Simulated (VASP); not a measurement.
A calculation with VASP 6.6.1 of Ga2Cu (ASE script, structure by space group and Wyckoff sites):

File run.py:

```python
from ase.calculators.vasp import Vasp
from ase.dft.bandgap import bandgap
from ase.spacegroup import crystal

atoms = crystal(
    ['Ga', 'Cu'],
    basis=[[0.5, 0.5, 0.705], [0.0, 0.0, 0.0]],
    spacegroup=123,
    setting=1,
    cellpar=[2.83, 2.83, 5.839, 90.0, 90.0, 90.0],
    primitive_cell=True,
)
calc = Vasp(
    directory='calc',
    xc='pbe',
    pp='PBE',
    setups={'base': 'minimal', 'Ga': '_d_GW', 'Cu': '_GW'},
    prec='Accurate',
    encut=550,
    ediff=1e-06,
    ismear=0,
    sigma=0.02,
    lreal=False,
    lasph=True,
    nelm=100,
    algo='Normal',
    isif=2,
    lwave=False,
    lcharg=False,
    kpts=[9, 9, 5],
    gamma=True,
)
atoms.calc = calc

print('energy (eV):', atoms.get_potential_energy())
print('free energy (eV):', atoms.get_potential_energy(force_consistent=True))
print('forces (eV/A):')
print(atoms.get_forces())
print('stress (eV/A^3, Voigt):', atoms.get_stress())
print('Fermi level (eV):', calc.get_fermi_level())
gap, top, bottom = bandgap(calc)
print('band gap (eV):', gap, 'from (spin, k, band)', top, 'to', bottom)
```

Potentials or basis: VASP PAW PBE potentials, release 64 (Ga_d_GW, Cu_GW).

Run with:

```bash
$ python run.py
```

**Question.** Write the same calculation in another form: native input, structure from a POSCAR.

**Answer.** As run:

INCAR

```
SYSTEM = Ga2Cu
ALGO = Fast
EDIFF = 1E-7
ENCUT = 550
GGA = PE
ISIF = 2
ISMEAR = 0
LASPH = .True.
LCHARG = .False.
LREAL = .False.
LWAVE = .False.
NELM = 100
PREC = Accurate
SIGMA = 0.02
```

The input KPOINTS:

```
k-points
0
Gamma
  9 9 5
  0 0 0
```

The input POSCAR:

```
Ga2Cu
2.83
    1.000000000000      0.000000000000      0.000000000000
    0.000000000000      1.000000000000      0.000000000000
    0.000000000000      0.000000000000      2.063250883392
Ga Cu
2 1
Direct
    0.5000000000      0.5000000000      0.7050000000
    0.5000000000      0.5000000000      0.2950000000
    0.0000000000      0.0000000000      0.0000000000
```

Potentials or basis: VASP PAW PBE potentials, release 64 (Ga_d_GW, Cu_GW).

Run with:

```sh
$ cat potpaw_PBE.64/Ga_d_GW/POTCAR potpaw_PBE.64/Cu_GW/POTCAR > POTCAR
$ mpirun -np 1 vasp_std > vasp.out
```

Both were run:

|  | ASE script, structure by space group and Wyckoff sites | native input, structure from a POSCAR |
| --- | --- | --- |
| Pressure | 0.5 GPa | 0.3 GPa |
| Largest force | 0.924 eV/Å | 0.922 eV/Å |
| Band gap on the k mesh | none (metal or under the smearing width) | none (metal or under the smearing width) |

Keys that steer only the numerical path or the files written may differ.

Time and hardware: of two timed runs behind this (PBE single point; inputs of 3 atoms), the shorter took 47 s of wall time and the longer 76 s, on one MPI rank of Intel Xeon Platinum 8559C (Emerald Rapids). The hosts were shared with other jobs.
